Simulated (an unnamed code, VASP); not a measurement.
# One calculation of Fe, two programs

File INCAR:

```
ALGO = Normal
EDIFF = 1E-6
ENCUT = 520
GGA = PE
ISIF = 2
ISMEAR = -1
LASPH = T
LCHARG = T
LELF = T
LREAL = F
LVHAR = T
LWAVE = F
NBANDS = 15
NELM = 60
PREC = Accurate
SIGMA = 0.08
```

KPOINTS

```
k-points
0
Gamma
  17 17 10
```

File POSCAR:

```
Fe
1.0
    2.4012595311      0.0000000000      0.0000000000
   -1.2006297656      2.0795517550      0.0000000000
    0.0000000000      0.0000000000      3.7900100715
Fe
2
Direct
    0.3333333333      0.6666666667      0.2500000000
    0.6666666667      0.3333333333      0.7500000000
```

Input for the unnamed code:

```yaml
crystal:
  lattice:
    - [2.4012595311, 0.0, 0.0]
    - [-1.2006297656, 2.079551755, 0.0]
    - [0.0, 0.0, 3.7900100715]
  atoms:
    - { symbol: Fe, position: [0.3333333333, 0.6666666667, 0.25] }
    - { symbol: Fe, position: [0.6666666667, 0.3333333333, 0.75] }
kpoints:
  mp_grid: { grid: [17, 17, 10] }
  band_path:
    path:
      - [0.0, 0.0, 0.0]
      - [0.5, 0.0, 0.0]
      - [0.3333333333, 0.3333333333, 0.0]
      - [0.0, 0.0, 0.0]
      - [0.0, 0.0, 0.5]
      - [0.5, 0.0, 0.5]
      - [0.3333333333, 0.3333333333, 0.5]
      - [0.0, 0.0, 0.5]
      - [0.5, 0.0, 0.5]
    npoints: 5
scf:
  occupations: { method: fermi_dirac, width: 0.08 }
hamiltonian:
  xc: pbe
  pseudopotentials: { kind: all_electron, lapw: { basis_error: 0.00025 } }
output:
  forces: true
  stress: true
  eigenvalues: true
```

Change from the starting cell: volume scaled by 0.96.

Alike in both runs: task single point; functional PBE; k mesh 17 × 17 × 10; occupations fermi-dirac, width 0.08 eV; no spin polarisation.

|  | VASP | unnamed code |
| --- | --- | --- |
| version | VASP 6.6.1 | unnamed code |
| potentials or method | VASP PAW PBE potentials, release 64 (Fe) | all-electron LAPW, scalar-relativistic |
| plane-wave cutoff (eV) | 520 | see its input |

The unnamed code gave:

```
pressure (GPa)                                  : 25.9
largest component of the traceless stress (GPa) : 1.35
```

Question: Which values does VASP return?

Answer: Pressure (GPa): 25.1; largest component of the traceless stress (GPa): 1.20.

The unnamed code ran all-electron here, so the differences hold the error of VASP's frozen core and of both bases.

Caveats: so large a pressure means that the cell lies far from this level's equilibrium, or that cutoff or potentials fall short (VASP); the run has no spin polarisation. Spin polarisation is off, so any magnetic state and its effect on volume and gap are missing.

Time and hardware:

|  | unnamed code | VASP |
| --- | --- | --- |
| wall time | 63 s | not given |
| run on | 1 thread | 1 core |
| processor | Arm Neoverse V1 | Intel Xeon Platinum 8488C (Sapphire Rapids) |
| launch command | `dft run input.yaml --threads 1 --pin off --max-ram 3072MiB --backend cpu --events-out ev --progress --plain --runs-dir out` | `mpirun -np 1 vasp_std > vasp.out` |

Each time is that of a single run on a shared host, so it is rough. A run may also have computed things that aren't shown. The unnamed code was a development build. These times show the scale of the cost.
